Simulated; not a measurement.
## Migration of Al in AlGaP2

Level of theory: DFT PBE, scalar-relativistic, plane waves, PAW. Settings: 420 eV cutoff, 3×3×3 k-mesh, Gaussian smearing of 0.02 eV, no spin polarisation.

In a supercell of 16 host sites, interstitial Al hops to an equivalent place, moving 0.83 Å between the relaxed ends. Climbing-image nudged elastic band at fixed cell with images 0 (start) to 6 (end), the path measured over all atoms, converged to 0.05 eV/Å; the order of the saddle wasn't checked, and the small cell leaves errors of about a tenth of an eV.

A cell with an odd number of electrons and no spin polarisation is a metal by construction and may be lower with spin.

Start:

```xyz
17
Lattice="3.8961 3.8961 5.5020 3.8961 -3.8961 -5.5020 -3.8961 3.8961 -5.5020" Properties=species:S:1:pos:R:3 pbc="T T T"
Al    1.9717    1.9401   -2.7431
Al    2.0431    1.9410    2.6201
Al   -2.0264    1.9403   -2.7712
Al    2.3446   -1.9555   -2.5434
Ga   -0.0672   -0.3103   -5.3571
Ga    0.0076   -0.0044   -0.0391
Ga    0.0077    3.8853   -0.0393
Ga    3.8285    0.2936    0.1467
P     3.8655    1.9403   -4.1668
P     4.1616    1.9405    1.6979
P    -0.0047    1.9396   -4.0501
P     3.9953   -1.9555   -4.2153
P     1.9762    0.0519   -1.3382
P     1.9400   -0.0058   -6.8829
P     5.8357   -0.0092   -1.3801
P     1.9760    3.8289   -1.3389
Al    0.4144    1.9403   -6.4157
```

Atom 17 jumps to (-0.414, 1.940, -6.416) Å.

(1) Give the energy along the band and the structure at its top.

Answers

(1)
```csv
image,path (Å),E − E(0) (eV),Al x (Å),Al y (Å),Al z (Å),force on Al (eV/Å)
0,0.00,0.000,0.414,1.940,-6.416,0.00
1,0.21,0.006,0.280,1.940,-6.422,0.03
2,0.41,0.016,0.141,1.940,-6.425,0.03
3,0.62,0.021,0.000,1.940,-6.424,0.01
4,0.83,0.016,-0.141,1.940,-6.425,0.03
5,1.03,0.006,-0.280,1.940,-6.422,0.03
6,1.24,0.000,-0.414,1.940,-6.416,0.00
```

Barrier 0.02 eV. Image 3:
```xyz
17
Lattice="3.8961 3.8961 5.5020 3.8961 -3.8961 -5.5020 -3.8961 3.8961 -5.5020" Properties=species:S:1:pos:R:3 pbc="T T T"
Al    2.0043    1.9402   -2.7455
Al    1.8025    1.9406    2.7805
Al   -2.0043    1.9402   -2.7455
Al    2.0936   -1.9554   -2.7215
Ga    0.0000   -0.3268   -5.3695
Ga    0.0000   -0.0098   -0.0509
Ga    0.0000    3.8906   -0.0511
Ga    3.8961    0.3104    0.1341
P     3.8961    1.9403   -4.1662
P     3.8961    1.9406    1.7189
P     0.0000    1.9399   -4.0260
P     3.8961   -1.9556   -4.2264
P     1.9847    0.0192   -1.3549
P     1.9117   -0.0344   -6.8575
P     5.8075    0.0192   -1.3549
P     1.9844    3.8616   -1.3555
Al    0.0000    1.9402   -6.4245
```

Cost: 1 run of about 12 core-minutes, on Arm Neoverse V1 (shared hosts).